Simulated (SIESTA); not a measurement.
The system is TiGeSb.

```xyz
6
Lattice="3.7022 0.0000 0.0000 0.0000 3.7022 0.0000 0.0000 0.0000 8.2137" Properties=species:S:1:pos:R:3 pbc="T T T"
Sb    0.0000    1.8511    3.1577
Sb    1.8511    0.0000    5.0560
Ge    1.8511    1.8511    0.0000
Ge    0.0000    0.0000    0.0000
Ti    0.0000    1.8511    6.1705
Ti    1.8511    0.0000    2.0432
```

```yaml
Program: SIESTA 5.4.2
Task: single point
Functional: PBE
Potentials_or_basis: PseudoDojo 0.4 standard (PBE files)
Basis: DZP (energy shift 0.003 Ry; two zetas on semicore shells)
Grid_cutoff: 800 Ry
Energy_shift: 0.003 Ry
k_mesh: 7 × 7 × 4
Occupations: fermi-dirac, width 0.05 eV
Spin: no spin polarisation
```

On this cell: pressure 3.5 GPa; largest force 0.161 eV/Å; band gap on the k mesh none (metal or under the smearing width).

The same run follows on a disturbed copy (atoms moved at random, drawn with an rms of 0.05 Å):

```
CELL_PARAMETERS angstrom
3.70220 0.00000 0.00000
0.00000 3.70220 0.00000
0.00000 0.00000 8.21370
ATOMIC_POSITIONS crystal
Sb 0.00467 0.50844 0.38558
Sb 0.48916 0.99779 0.61420
Ge 0.50059 0.50434 0.00102
Ge 0.01341 0.99554 0.00059
Ti 0.99709 0.51625 0.74982
Ti 0.50253 0.00073 0.24962
```

Task: What does the disturbed cell give?

Result: The energy (extrapolated to zero smearing) moves by +8.3 meV/atom; pressure 3.7 GPa; largest force 0.674 eV/Å; band gap on the k mesh none (metal or under the smearing width).

Forces in eV/Å, atoms in the order of the input:
```
Sb  -0.143 -0.177 -0.277
Sb   0.281  0.434  0.262
Ge   0.252 -0.146 -0.068
Ge  -0.365  0.285 -0.045
Ti  -0.058 -0.584  0.332
Ti   0.033  0.188 -0.204
```

Stress tensor (GPa, compression positive):
```
 3.98  0.02 -0.03
 0.02  3.93 -0.34
-0.03 -0.34  3.33
```

Caveats: the basis of atomic orbitals isn't converged, which shifts pressures, moduli and gaps.

Of two timed runs behind this (PBE single point; inputs of 6 atoms), the shorter took 4 min of wall time and the longer 4.7 min, on one thread of Arm Neoverse V1. Launch command of the longer: `siesta TiGeSb.fdf > TiGeSb.out 2>&1`. The hosts were shared with other jobs, which can slow a run.
